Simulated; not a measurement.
**PdBr₂ (C2/c), clamped-ion strain scan**

Method: DFT PBEsol, scalar-relativistic, plane waves, PAW. The runs took a 420 eV cutoff, a Γ-centred 8×8×4 mesh and Gaussian smearing (0.05 eV). No spin polarisation. Energies are free energies at this smearing, counted from the undisturbed cell; pressure is positive in compression.

Zero of the scan (relaxed at this level; it needn't be the usual structure):

```
CELL_PARAMETERS angstrom
6.37296 -2.07772 0.00935
6.37296 2.07772 0.00935
-1.23837 0.00000 6.33284
ATOMIC_POSITIONS crystal
Pd 0.50000 0.50000 0.50000
Pd 0.50000 0.50000 0.00000
Br 0.54902 0.18742 0.20028
Br 0.81258 0.45098 0.29972
Br 0.45098 0.81258 0.79972
Br 0.18742 0.54902 0.70028
```

The cell holds chains and no dispersion correction was added, so their binding is poorly described.

The cell is strained by ε times the Voigt pattern (1, 1, 0, 0, 0, 0) (xx, yy, zz, yz, xz, xy; engineering shear) with fractional coordinates fixed.

```tsv
ε	ΔE (meV/atom)	stress summed along the pattern (GPa, tension positive)	pressure (GPa)	gap on the mesh (eV)
-0.1000	210.6	-30.85	16.1	0.63
-0.0500	45.6	-11.75	6.1	0.65
0.0000	0.0	-0.04	0.0	0.64
0.0250	9.0	3.91	-2.0	0.62
0.0750	?	9.21	?	0.51
0.1000	119.4	10.88	-5.6	0.43
```

(1) Give the withheld values.

## Answers

(1) ΔE (meV/atom) at ε = 0.0750: 71.5; pressure (GPa) at ε = 0.0750: -4.7.

Cost: 6 runs of about 2.6 core-minutes in all, on Arm Neoverse V2 (shared hosts).